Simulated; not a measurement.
## ScAlCu: rattling a relaxed structure

It was relaxed at this level from a Materials Project cell.

Level of theory: DFT PBE, scalar-relativistic, plane waves, PAW. Plane waves to 420 eV, a k mesh through Γ of 6×8×8 on the computed 12-atom cell and Gaussian smearing (0.10 eV); no spin polarisation.

The cell below (12 atoms, space group Amm2 (No. 38)) is relaxed within its symmetry.

```xyz
12
Lattice="8.3743 0.0000 0.0000 0.0000 2.6401 4.4822 0.0000 -2.6401 4.4822" Properties=species:S:1:pos:R:3 pbc="T T T"
Sc    6.7102    0.0000    2.9889
Sc    5.7125    0.0000    5.9728
Sc    2.6618    0.0000    5.9728
Sc    1.6641    0.0000    2.9889
Al    6.1856    0.0000    8.9226
Al    2.1887    0.0000    8.9226
Al    0.0000    1.2855    5.2891
Al    0.0000   -1.2855    5.2891
Cu    0.0000    0.0000    7.4776
Cu    4.1872   -1.2746    3.7044
Cu    4.1872    1.2746    3.7044
Cu    4.1872    0.0000    1.5185
```

For the test it was strained at random (σ = 1.5 % a component), the atoms were moved at random (σ = 0.15 Å), and all was relaxed again on a coarse 6×6×4 mesh (in the run’s order of axes) with 0.20 eV smearing, with no symmetry imposed.

Task: Is the structure stable against such a distortion?

Result: It returns, within 1 meV/atom of the unmoved cell on that mesh and with the same symmetry when read at 0.1 Å. No instability shows in this cell; modes of other wave vectors, which need another repeat, aren't tested.

Wall times with 12 atoms in the input, where recorded: PBE single point, 14 s; PBE cell relaxation (2 runs), 3.6 to 3.7 min each. They ran on 4 threads of Arm Neoverse V2. Launch command: `dft run input.yaml --threads 4 --pin off --max-ram 8192MiB --backend cpu --events-out ev --progress --plain --runs-dir out`. The times give a sense of scale, and aren't a controlled comparison. The hosts were shared with other jobs. The program was a development build.
